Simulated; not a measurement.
input.yaml for WN

```yaml
crystal:
  lattice:
    - [2.8760344277, 0.0, 0.0]
    - [-1.4380172138, 2.4907188765, 0.0]
    - [0.0, 0.0, 2.908033]
  atoms:
    - { symbol: W, position: [0.0, 0.0, 0.5] }
    - { symbol: "N", position: [0.6666666667, 0.3333333333, 0.0] }
total_charge: -0.5
basis:
  ecutwfc: 420
kpoints:
  mp_grid: { kspacing: 1.4 }
hamiltonian:
  xc: pbe
scf:
  occupations: { method: gaussian, width: 0.1 }
output:
  forces: true
  stress: true
  eigenvalues: true
```

Command:

```bash
dft run input.yaml --threads 1 --pin off --max-ram 1331MiB --backend cpu --events-out ev --progress --plain --runs-dir out
```

Output, shortened (HF is the Harris–Foulkes energy, dr2 the density residual in eV):

```text
Pseudopotential: W, paw, valence charge 14, recommended cutoff 420 eV (normal)
Pseudopotential: N, paw, valence charge 5, recommended cutoff 420 eV (normal)
Crystal: 2 atoms, lattice volume = 20.831 Å³
Basis set: ecut = 420 eV, 405 PW (Γ), exchange–correlation on 40×40×40 points (8 copies of the dense FFT grid, shifted against one another)
Bands: 14, of which v1, the nominal top of the filled ones, is band 10 counted from 1 (9 counted from 0)
Symmetry: 12 space group operations
Space group: P-6m2 (ITA 187), of the structure as read, at distance tolerance 2.8e-5 Å
k-points: 4 of 8
Initial density: superposition of atomic densities (neutral atoms scaled as one to the charged cell's electrons: chi_scale 0, normalization atom), corrected by the library's trained network
SCF iter   1: HF=-10757.053985 eV  Δρ=5.13e-2  dr2=4.05e-1
SCF iter   2: HF=-10756.930547 eV  Δρ=2.03e-2  dr2=4.70e-2
SCF iter   3: HF=-10756.920058 eV  Δρ=3.25e-3  dr2=5.83e-4
SCF iter   4: HF=-10756.920159 eV  Δρ=2.67e-4  dr2=7.07e-6
SCF iter   5: HF=-10756.920156 eV  Δρ=4.01e-5  dr2=9.71e-8
SCF iter   6: F=-10756.920156 eV  HF=-10756.920156 eV  Δρ=6.51e-6  dr2=6.86e-9
the search or the solves at the SCF's close seem to have found levels that the self-consistency loop had missed (the run counts 1). By its estimate they hold under 1e-12 electrons; where the run keeps them, the occupations were computed again with them
SCF 1 converged in 6 iterations: F = -10756.920156 eV  dr2 = 6.86e-9
SCF converged after 6 iterations
Free energy (F): -10756.920156 eV
E sigma→0 (E₀):  -10756.920037 eV
Entropy (-TS):   -0.000238 eV (-0.119 meV/atom)
Fermi energy:    23.695303 eV
--- Forces (eV/Å), atoms counted from 1 ---
  atom   1  W      0.00000000     0.00000000     0.00000000
  atom   2  N      0.00000000     0.00000000     0.00000000
--- Stress (GPa, compression-positive) ---
      -10.270770       0.000000       0.000000
        0.000000     -10.270770       0.000000
        0.000000       0.000000      26.509657
  P = ⅓ Tr σ = 1.9894 GPa (19.894 kbar)
```

These settings were drawn at random to show what each does; none of the numbers is a converged property of the crystal. The charged cell sits in a uniform compensating background.

Timing: of two timed runs behind this (PBE single point; inputs of 2 atoms), the shorter needed 1.4 s of wall time and the longer 2.3 s, on one thread (processor not recorded). The program was a development build.
